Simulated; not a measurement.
**Size and volume across substitutions in K**

All numbers below come from an electronic-structure code, DFT PBE, scalar-relativistic, plane waves, PAW. Settings: 420 eV cutoff, 10×10×6 k-mesh, Gaussian smearing of 0.10 eV, no spin polarisation.

Starting point, cell and atoms relaxed:

Space group Cmcm (No. 63). a = 4.793 Å, b = 8.034 Å, c = 7.653 Å, α = 90.00°, β = 90.00°, γ = 90.00°
```
atom site symmetry x y z
   K    4c m2m  0.5000  0.6778  0.2500
```

The K site (2 of 2 atoms in the primitive cell) was filled with other elements, and cell and atoms were relaxed; all kept the space group, which the relaxation cannot lower (axis ratios that it leaves free still change). L is the cube root of the primitive cell's volume, r the tabulated covalent radius (Cordero; sp³ for C, low spin for Mn, Fe and Co). The settings named are the parent's; mesh and smearing follow each cell.

Spin-orbit coupling is left out, which matters for the bands and energies of heavy elements.

| element | r (Å) | V (Å³/atom) | L (Å) | gap (eV) | ΔH_f (eV/atom) |
| --- | --- | --- | --- | --- | --- |
| Li | 1.28 | 20.22 | 3.433 | metal | -0.002 |
| Tl | 1.45 | 31.48 | 3.978 | metal | 0.002 |
| Na | 1.66 | 37.14 | 4.204 | metal | -0.001 |
| K | 2.03 | 73.67 | 5.282 | metal | -0.001 |
| Cs | 2.44 | 117.09 | 6.164 | metal | -0.001 |

Energies of formation count from the elements' standard states in the same functional (gases as molecules, bromine and mercury as crystals, carbon as graphite, phosphorus as black phosphorus), at zero temperature and without zero-point motion.

**Question.** Estimate the volume per atom with Rb (r = 2.20 Å) from a straight line of L against r. How good is the estimate?

**Answer.** Least squares gives L = 0.463 + 2.341 r (Å), with an rms miss of 0.091 Å, so L = 5.614 Å and V = L³/2 = 88.47 Å³/atom. The calculation gives 91.32 Å³/atom: the estimate is off by -3.1 % (0.060 Å in L), no more than the line's rms miss. One radius scale serves well here. Rb shares its group with Li, Na, K, Cs, so it has as many valence electrons, though the shells beneath differ.

**Question.** And its gap and formation energy?

**Answer.** Rb is a metal, with ΔH_f = -0.001 eV/atom, within the range of this series. That is zero within the method's error.

Timing: 14 of the runs behind this needed 2.2 to 72 s of wall time each (median 9.1 s), on 1 to 2 threads (processor not recorded). The program was a development build.
